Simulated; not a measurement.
## A short bond in ScCuO2

```xyz
4
Lattice="1.6116 0.9305 5.6896 -1.6116 0.9305 5.6896 0.0000 -1.8609 5.6896" Properties=species:S:1:pos:R:3 pbc="T T T"
Sc    0.0000    0.0000    8.5344
Cu    0.0000    0.0000    0.0000
O     0.0000    0.0000   15.2453
O     0.0000    0.0000    1.8235
```

The cell is Materials Project entry mp-4636, used as a structure alone.

Its shortest bond, of 1.823 Å between atom 2 (Cu) and the nearest image of atom 3 (O), is scaled by moving both atoms along it, with the cell held and the other atoms too. The force apart is half the difference of the two atoms' forces along the bond; it holds the pull and push of their other neighbours too.

Level of theory: DFT with LDA, scalar-relativistic, in the program; a Γ-centred 7×7×7 k mesh, Fermi–Dirac smearing of 0.03 eV, no spin polarisation. LAPW: all electrons, basis error target 1 meV/atom; PAW: frozen-core files, cutoff 420 eV; crystal datasets: all electrons, by PAW datasets that the program makes for each cell.

Energies are extrapolated to zero smearing and count from the unscaled cell; pressure is positive in compression; gaps take the mesh and a band path. No temperature or zero-point motion is included.

The PAW files were made under PBE.

```tsv
bond (Å)	force apart (eV/Å)	P LAPW (GPa)	ΔE LAPW (eV/atom)	P PAW − LAPW (GPa)	ΔE PAW − LAPW (meV/atom)	force PAW − LAPW (eV/Å)
1.823	-0.01	-8.02	0.000	-0.16	0.0	-0.010
1.732	1.90	-7.31	0.020	-0.19	-0.6	-0.041
1.641	4.77	?	0.094	-0.23	-1.9	-0.078
1.550	9.22	0.57	0.250	-0.36	-4.6	-0.179
```

Question: What belongs in the row "1.641", column "P LAPW (GPa)"?

Answer: -4.66.

Question: At the last bond length, how far do crystal datasets lie from LAPW in pressure and in the largest force component?

Answer: crystal datasets: 0.00 GPa, 0.001 eV/Å, on a LAPW pressure of 0.57 GPa.

Question: How do the Löwdin populations by LAPW change from the unscaled cell to the last row, on the two atoms of the bond?

Answer: Cu2 3d 9.65 → 9.59, O3 2p 5.06 → 5.10 electrons an atom. These are projections on the shells that the free atoms fill; 0.14 e a cell lies outside them at the start and 0.16 e at the end.

Run times: 9 timed runs behind this (inputs of 4 atoms) took 6.9 s to 2.4 min of wall time each (median 57 s), on one thread of Intel Xeon Platinum 8259CL (Skylake/Cascade Lake). Launch command: `dft run input.yaml --threads 1 --pin off --max-ram 3072MiB --backend cpu --events-out ev --progress --plain --runs-dir out`. The hosts were shared, so the times are rough. The program was a development build.
